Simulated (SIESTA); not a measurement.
PbO (Litharge):

```
CELL_PARAMETERS angstrom
3.99000 0.00000 0.00000
0.00000 3.99000 0.00000
0.00000 0.00000 5.01000
ATOMIC_POSITIONS crystal
Pb 0.50000 0.00000 0.76000
Pb 0.00000 0.50000 0.24000
O 0.50000 0.50000 0.00000
O 0.00000 0.00000 0.00000
```

Base run:

* Program: SIESTA 5.4.2
* Functional: PBEsol
* Potentials or basis: PseudoDojo 0.4 standard (PBEsol files)
* Basis: DZP (energy shift 0.003 Ry; two zetas on semicore shells)
* Grid cutoff: 800 Ry
* Energy shift: 0.003 Ry
* k mesh: 7 × 7 × 6
* Occupations: fermi-dirac, width 0.05 eV
* Spin: no spin polarisation

Its results: band gap on the k mesh 1.32 eV, indirect (least direct gap 2.21 eV); pressure 1.9 GPa; largest force 0.139 eV/Å.

Task: The run is repeated on the same cell with these changes: functional from PBEsol to AM05. What comes out?

Result: Band gap on the k mesh 1.38 eV, indirect (least direct gap 2.25 eV); pressure 2.6 GPa; largest force 0.095 eV/Å.

Caveats: spin-orbit coupling is left out, which as a rule narrows the gap of such compounds by several tenths of an eV; the mesh misses the band edges, which the band path finds closer together; the basis of atomic orbitals isn't converged, which shifts pressures, moduli and gaps; the potentials were made for another functional, which shifts forces and pressure (some runs).

Not every run made on this cell is shown here.

Wall time of the runs with 4 atoms in the input: AM05 band structure, 80 s on one thread of Intel Xeon 6975P-C (Granite Rapids); PBEsol band structure, 1.8 min on one thread of Arm Neoverse V1. Launch command: `siesta PbO.fdf > PbO.out 2>&1`. The times give a sense of scale, and aren't a controlled comparison. The hosts were shared with other jobs, which can slow a run.
